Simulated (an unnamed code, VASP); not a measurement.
## Two plane-wave programs on CuO

```
Cu O
1.0
     1.99097   -2.15355    0.00000
     1.99097    2.15355    0.00000
     0.00000    0.00000    5.15593
Cu O
2 2
Cartesian
  0.9955 1.0768 0.0000
  1.9910 0.0000 3.8669
  1.9910 0.0000 1.2890
  0.9955 -1.0768 2.5780
```

Change from the starting cell: input fault: two atoms' positions swapped.

Alike in both runs: task single point; functional PBE; k mesh 14 × 14 × 8; occupations gaussian, width 0.1 eV; no spin polarisation.

```csv
,VASP,unnamed code
version,VASP 6.6.1,unnamed code
potentials or method,"VASP PAW PBE potentials, release 64 (Cu, O)","scalar-relativistic, plane waves, PAW"
plane-wave cutoff (eV),520,420
valence electrons in the cell,34,50
```

VASP gave:

- gap on the k mesh at the Fermi level (eV): none
- rms of the force components (eV/Å): 3.535

Q: What did the unnamed code give for the same quantities?

A: gap on the k mesh at the Fermi level (eV): none; rms of the force components (eV/Å): 3.570.

Atom by atom the forces differ by 0.064 eV/Å (rms over components). A gap of «none» marks a metal or a gap that the smearing closes. The two sets of potentials don't hold the same shells in valence.

Caveats: the run has no spin polarisation; semilocal functionals often make such compounds metallic where correlation or magnetic order opens a gap, which also shifts bond lengths; forces of over 1 eV/Å show positions far from the minimum, so gaps and moduli don't describe the material at rest.

Run times:

|  | VASP | unnamed code |
| --- | --- | --- |
| wall time | not given | 55 s |
| run on | 1 core | 1 thread |
| processor | Intel Xeon 6975P-C (Granite Rapids) | Arm Neoverse V1 |
| launch command | `mpirun -np 1 vasp_std > vasp.out` | `dft run input.yaml --threads 1 --pin off --max-ram 2560MiB --backend cpu --events-out ev --progress --plain --runs-dir out` |

Each time is that of a single run on a host shared with other jobs, which can slow it. A time includes anything else that the run computed. The unnamed code was a development build.
